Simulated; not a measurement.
**Si3NiP4: reading a single point**

```yaml
crystal:
  lattice:
    - [0.00000, 5.16634, 0.00000]
    - [5.16634, 0.00000, 0.00000]
    - [2.58317, 2.58317, -5.18156]
  atoms:
    - { symbol: Ni, position: [0.00000, 0.00000, 0.00000] }
    - { symbol: Si, position: [0.50000, 0.50000, 0.00000] }
    - { symbol: P, position: [0.63860, 0.12420, 0.23720] }
    - { symbol: P, position: [0.87580, 0.87580, 0.76280] }
    - { symbol: P, position: [0.12420, 0.63860, 0.23720] }
    - { symbol: P, position: [0.36140, 0.36140, 0.76280] }
    - { symbol: Si, position: [0.25000, 0.75000, 0.50000] }
    - { symbol: Si, position: [0.75000, 0.25000, 0.50000] }
```

The numbers come from plane-wave PAW DFT: PBE, no spin polarisation, 420 eV, 6×6×6 Γ-centred k points, methfessel-paxton occupations (width 0.0941 eV). Nothing was relaxed.

Q: Which orbitals make up the band edges?

A: Within 0.7 eV of the edges, the states project mainly on Ni d (41 %) and P p (38 %) below the gap and on Si p (34 %), P p (18 %) and P s (14 %) above it.

Q: Where is the largest force?

A: The largest is on P3 (and as large on other atoms): 0.13 eV/Å, components (-0.09, 0.09, -0.02). It makes 41° with the line to a nearest neighbour, Ni1 at 2.16 Å, pointing towards it.

Q: What does the stress say?

A: The pressure is 2.6 GPa (compression positive), so with the atoms held at these fractions the cell would first expand.

Q: What is the formation energy?

A: -0.26 eV an atom against the elements' usual phases (free molecules for gases, crystals otherwise, with no correction for O₂ or N₂), so it is bound against them; other compounds may still compete. Relaxing would lower it.

Q: Which element gives electrons and which takes them?

A: Bader charges in e: Si +1.77 to +1.94, Ni +0.01, P -1.37. In the mean Si gives up most and P takes most.

Q: What is the band gap?

A: The gap is 0.33 eV, indirect (the least direct gap found is 0.53 eV).

Origin: a database entry at a rescaled volume. Caveats: no spin polarisation, so a magnetic state may lie lower.

The run behind this (8 atoms in its input) needed 2.1 min (wall time) on one thread (processor not recorded). The program was a development build.
